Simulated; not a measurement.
**DFT+U series on GdMg3 (Fm-3m)**

The geometry is a structure as deposited in COD, held fixed and not relaxed.

Common settings: PBE, 6×6×6 k mesh, Fermi–Dirac smearing of 0.03 eV. PAW means the program on its default frozen-core files; LAPW is all-electron LAPW. Site moments are integrated in spheres about the atoms, whose radii differ between the methods.

Input of the first run:

```yaml
crystal:
  lattice:
    - [0.0, 3.655, 3.655]
    - [3.655, 0.0, 3.655]
    - [3.655, 3.655, 0.0]
  atoms:
    - { symbol: Gd, position: [0.0, 0.0, 0.0], spin: 7.0 }
    - { symbol: Mg, position: [0.5, 0.5, 0.5] }
    - { symbol: Mg, position: [0.25, 0.25, 0.25] }
    - { symbol: Mg, position: [0.75, 0.75, 0.75] }
magnetization:
  spin_polarized: true
kpoints:
  mp_grid: { grid: [6, 6, 6] }
scf:
  occupations: { method: fermi_dirac, width: 0.03 }
hamiltonian:
  xc: pbe
  pseudopotentials: { kind: paw }
output:
  forces: true
  stress: true
  eigenvalues: true
  hubbard: { sites: [{ species: Gd, l: f }] }
  populations: true
  write_density: true
  write_potential: true
  elf: true
  volumetric_format: npy
```

Command: `dft run input.yaml --threads 2 --pin off --max-ram 6144MiB --backend cpu --events-out ev --progress --plain --runs-dir out`

The input for «U = 6 eV on Gd f» by LAPW differs from it in these lines, output keys apart:

```diff
-  pseudopotentials: { kind: paw }
+  pseudopotentials: { kind: all_electron, lapw: { basis_error: 0.001 } }
+  hubbard: { sites: [{ species: Gd, l: f, u_eff: 6 }] }
```

U is Dudarev's effective value on Löwdin-orthogonalised free-atom orbitals with fully localised double counting, unless a row says otherwise (a row with U and J takes Liechtenstein's form); the search for lower states is left at its default. Gaps are Kohn–Sham gaps on the k mesh over both spins.

```tsv
run	largest site moment PAW (μB)	largest site moment LAPW (μB)	gap PAW (eV)	gap LAPW (eV)	Gd f electrons PAW	electrons LAPW	P PAW (GPa)	P LAPW (GPa)
no U	7.04	7.14	metal	metal	7.13	7.13	0.7	0.7
U = 3 eV on Gd f	7.16	7.26	metal	metal	7.02	7.02	0.6	0.6
U = 6 eV on Gd f	7.17	7.28	metal	metal	7.01	7.01	0.7	0.7
U = 8 eV on Gd f	7.18	–	metal	–	7.00	–	0.7	–
U = 6 eV on Gd f, around-mean-field double counting	7.02	7.12	metal	metal	7.14	7.14	0.8	0.7
```

Spin–orbit coupling is left out although heavy atoms are present. With open f shells a run can end in a state that isn't the lowest. None of this fixes the real material's magnetic order: only patterns that fit the cell were computed, at zero temperature, with a functional that can overstate moments.

Run times: 9 timed runs behind this (inputs of 4 atoms) needed 1.8 to 25 s of wall time each (median 5 s), on 2 threads of AMD EPYC 9R45 (Zen 5). The hosts were shared, so the times are rough. The program was a development build.
